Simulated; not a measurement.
**Ti4O5: how the k-point mesh moves the results**

The calculation used DFT PBE, scalar-relativistic, plane waves, PAW.

```cif
data_structure
_symmetry_space_group_name_H-M 'P 1'
_symmetry_Int_Tables_number 1
_cell_length_a 5.0827
_cell_length_b 5.0806
_cell_length_c 5.0259
_cell_angle_alpha 98.912
_cell_angle_beta 100.181
_cell_angle_gamma 132.262
_cell_volume 87.61
loop_
_atom_site_label
_atom_site_type_symbol
_atom_site_fract_x
_atom_site_fract_y
_atom_site_fract_z
_atom_site_occupancy
Ti1 Ti 0.61947 0.22136 0.80907 1
Ti2 Ti 0.22851 0.37403 0.62215 1
Ti3 Ti 0.80423 0.64024 0.38652 1
Ti4 Ti 0.44819 0.82064 0.17000 1
O1 O 0.99839 0.40422 0.24297 1
O2 O 0.31239 0.05477 0.37994 1
O3 O 0.69521 0.91028 0.60570 1
O4 O 0.08337 0.68560 0.76440 1
O5 O 0.53222 0.52828 0.98934 1
```

* plane-wave cutoff: 420 eV
* occupation rule: Gaussian smearing, 0.1 eV
* spin treatment: unpolarised

The atoms are held and the k-point mesh is swept. Energies are extrapolated to zero smearing and count from the reference run, 8×8×6. The cell was strained and its atoms displaced at random, so that forces don't vanish. The meshes are Γ-centred. Pressure is positive in compression.

Times are rough; the reference took 49 s on 2 threads of Intel(R) Xeon(R) Processor @ 2.70GHz (shared host), peak memory 0.82 GiB.

| mesh | ΔE (meV/atom) | P (GPa) | largest change of a force component (eV/Å) | irreducible points | wall time (s) |
| --- | --- | --- | --- | --- | --- |
| 1×1×1 | 737 | 30.34 | 3.227 | 1 | 1.1 |
| 2×2×2 | 51.5 | 16.34 | 0.582 | 8 | 1.8 |
| 4×4×2 | 0.23 | 15.31 | 0.173 | 20 | 4 |
| 4×4×4 | 0.17 | 15.33 | 0.111 | 36 | 6.8 |
| 6×6×4 | -0.47 | 15.32 | 0.051 | 76 | 14 |
| 8×8×6 | 0.00 | 15.35 | 0.000 | 196 | 49 |